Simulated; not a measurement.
# LiPb (R-3m), a vibration from a frozen displacement

Method: DFT PBEsol, scalar-relativistic, plane waves, PAW. Settings: plane waves to 420 eV, k-mesh 12×12×12 (Γ-centred), Gaussian smearing 0.15 eV. Spin–orbit coupling is left out, which matters for the heavy elements here. No spin polarisation. Energies are free energies at this smearing, counted from the undisturbed cell; pressure is positive in compression.

The undisturbed cell (as given, not relaxed at this level; it stands at -0.8 GPa, and it needn't be the usual structure):

```
CELL_PARAMETERS angstrom
2.49350 1.43962 2.06267
-2.49350 1.43962 2.06267
0.00000 -2.87925 2.06267
ATOMIC_POSITIONS crystal
Li 0.50000 0.50000 0.50000
Pb 0.00000 0.00000 0.00000
```

Every Pb atom is moved by x along the Cartesian unit vector (0.000, -0.941, -0.337); the cell and all other atoms stay fixed. The cell's volume is 44.43 Å³; the moved atoms weigh 207.200 u together and the others 6.940 u. Some rows repeat others by symmetry and weren't run.

| x (Å) | ΔE (meV/cell) | total force on the moved atoms along the move (eV/Å) | pressure (GPa) |
| --- | --- | --- | --- |
| -0.5000 | 229.04 | 1.0589 | 0.8225 |
| -0.4375 | 169.06 | 0.8655 | 0.4183 |
| -0.3750 | 120.31 | 0.6984 | 0.0848 |
| -0.3125 | 81.32 | 0.5526 | -0.1857 |
| -0.2500 | 50.90 | 0.4233 | -0.3993 |
| -0.1875 | 28.14 | 0.3068 | -0.5608 |
| -0.1250 | 12.35 | 0.1996 | -0.6737 |
| -0.0625 | 3.06 | 0.0982 | -0.7405 |
| 0.0000 | 0.00 | 0.0000 | -0.7626 |
| 0.0625 | 3.06 | -0.0982 | -0.7405 |
| 0.1250 | 12.35 | -0.1996 | -0.6737 |
| 0.1875 | 28.14 | -0.3068 | -0.5608 |
| 0.2500 | 50.90 | -0.4233 | -0.3993 |
| 0.3125 | 81.32 | -0.5526 | -0.1857 |
| 0.3750 | 120.31 | -0.6984 | 0.0848 |
| 0.4375 | 169.06 | -0.8655 | 0.4183 |
| 0.5000 | 229.04 | -1.0589 | 0.8225 |

Problem. What frequency belongs to this motion?

Solution. The force constant is k = −dF/dx = 1.572 eV/Å², from the parabola through x = -0.0625, 0 and 0.0625. In every cell the moved atoms swing against the rest, so the mass is μ = m₁m₂/(m₁ + m₂) = 6.715 u, and ν̃ = 521.5 cm⁻¹ × √(|k|/μ) = 252 cm⁻¹. The pattern needn't be a normal mode: ν̃² is then a weighted mean of the squared nonzero frequencies at the zone centre of this cell, so it lies between the lowest and the highest of them.

Problem. How far does the harmonic law reach?

Solution. At x = -0.500 Å, kx²/2 = 196.47 meV against the computed 229.04 meV (+16.6 %): the well stiffens in this direction at large amplitude.

Problem. The pressure changes with x². What does that say about the frequency under compression?

Solution. With E = k(V)x²/2, k ∝ V^(−2γ) and x scaling with the cell as V^(1/3), P − P0 = −∂E/∂V = (2γ − 2/3) ΔE/V. At x = 0.1250 Å, V(P − P0) = 44.43 × 0.08893 / 160.2 eV = 24.66 meV and ΔE = 12.35 meV, so γ = 1/3 + V(P − P0)/(2ΔE) = 1.33. This is the Grüneisen parameter of the motion under uniform scaling of the cell: shrinking the cell evenly by 1 % in volume raises the frequency by about 1.33 %.

In a metal these slopes depend on the k mesh and the smearing.

Cost: 9 of the runs behind this (PBEsol single point; inputs of 2 atoms) needed 6.1 to 40 s of wall time each (median 28 s), on one thread of Arm Neoverse V1. Launch command: `dft run input.yaml --threads 1 --pin off --max-ram 2560MiB --backend cpu --events-out ev --progress --plain --runs-dir out`. The hosts were shared with other jobs. The program was a development build.
